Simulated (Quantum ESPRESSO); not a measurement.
CaZn:

```xyz
2
Lattice="3.9182 0.0000 0.0000 -1.9591 3.3932 0.0000 0.0000 0.0000 4.3306" Properties=species:S:1:pos:R:3 pbc="T T T"
Zn    1.9591    1.1311    2.1653
Ca    0.0000    0.0000    0.0000
```

The cell comes from a database or a generator and needn't be the stable form of this composition.

| Quantity | Value |
| --- | --- |
| Program | Quantum ESPRESSO 7.5 |
| Task | single point |
| Functional | PBE |
| Potentials or basis | SSSP 1.3 efficiency PBE |
| Cutoff | 748 eV |
| Density cutoff | 5987 eV |
| k mesh | 8 × 8 × 6 |
| Occupations | fermi-dirac, width 0.05 eV |
| Spin | no spin polarisation |

On this cell: pressure -0.3 GPa; largest force under 0.003 eV/Å; band gap on the k mesh none (metal or under the smearing width).

The same run follows on a disturbed copy (atoms moved at random, drawn with an rms of 0.05 Å):

```xyz
2
Lattice="3.9182 0.0000 0.0000 -1.9591 3.3932 0.0000 0.0000 0.0000 4.3306" Properties=species:S:1:pos:R:3 pbc="T T T"
Zn    1.9731    1.1821    2.1593
Ca    0.0461    0.0344    0.0170
```

What changes?

The energy (extrapolated to zero smearing) moves by +0.9 meV/atom; pressure -0.3 GPa; largest force 0.085 eV/Å; band gap on the k mesh none (metal or under the smearing width).

Forces in eV/Å, atoms in the order of the input:
```
Zn   0.055 -0.028  0.058
Ca  -0.055  0.028 -0.058
```

Stress tensor (GPa, compression positive):
```
-0.09  0.21  0.01
 0.21  0.12 -0.01
 0.01 -0.01 -0.95
```

Of two timed runs behind this (PBE single point; inputs of 2 atoms), the shorter took 89 s of wall time and the longer 5.5 min, on one thread of AMD EPYC 7571. Launch command: `OMP_NUM_THREADS=1 pw.x -in pw.in > pw.out`. The hosts were shared with other jobs, which can slow a run.
